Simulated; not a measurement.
BaAs2Rh2:

```
Ba Rh As
1.0
    -2.03061    2.03061    6.53015
     2.03061   -2.03061    6.53015
     2.03061    2.03061   -6.53015
Ba Rh As
1 2 2
Direct
  0.00000 0.00000 0.00000
  0.25000 0.75000 0.50000
  0.75000 0.25000 0.50000
  0.64524 0.64524 0.00000
  0.35476 0.35476 0.00000
```

The cell is a database's computed one.

| Property | Result |
| --- | --- |
| Program | unnamed code |
| Task | relaxation of cell and atoms |
| Functional | RPBE |
| Dispersion | D4 |
| Potentials or basis | built-in PAW |
| Cutoff | 420 eV (not typed: the program's choice for these potentials) |
| k mesh | 9 × 9 × 9 |
| Occupations | fermi-dirac, width 0.05 eV |
| Spin | no spin polarisation |

At the start: volume 21.54 Å³/atom.

Question: Where does the relaxation end?

Answer: It ends after 5 steps and the volume is 20.68 Å³/atom (-4.0 %); space group I4/mmm (No. 139, to 0.05 Å).

Step by step:
```
step  energy change (eV)  largest force (eV/Å)  volume (Å³)
   1              0.0000                0.3419       107.71
   2             -0.0316                0.3236       101.07
   3             -0.0518                0.0120       103.66
   4             -0.0521                0.0008       103.41
   5             -0.0508                0.0010       103.41
```

Final structure:
```
Ba Rh As
1.0
    -2.00790    2.00790    6.41234
     2.00790   -2.00790    6.41234
     2.00790    2.00790   -6.41234
Ba Rh As
1 2 2
Direct
  0.00000 0.00000 0.00000
  0.25000 0.75000 0.50000
  0.75000 0.25000 0.50000
  0.64094 0.64094 0.00000
  0.35906 0.35906 0.00000
```

Caveat: the plane-wave basis is chosen anew once the cell has moved, so the energies of steps on either side of that aren't comparable; the PAW data sets come from PBE, with cores solved anew for the run's functional, which leaves a small shift of forces and pressure.

Time and hardware: the RPBE+D4 cell relaxation behind this (5 atoms in its input) took 14 s (wall time) on 2 threads of AMD EPYC 9R45 (Zen 5), with a peak memory of 0.67 GiB. The command was `dft run input.yaml --threads 2 --pin off --max-ram 5632MiB --backend cpu --events-out ev --progress --plain --runs-dir out`. The host was shared, so the time is rough. The program was a development build.
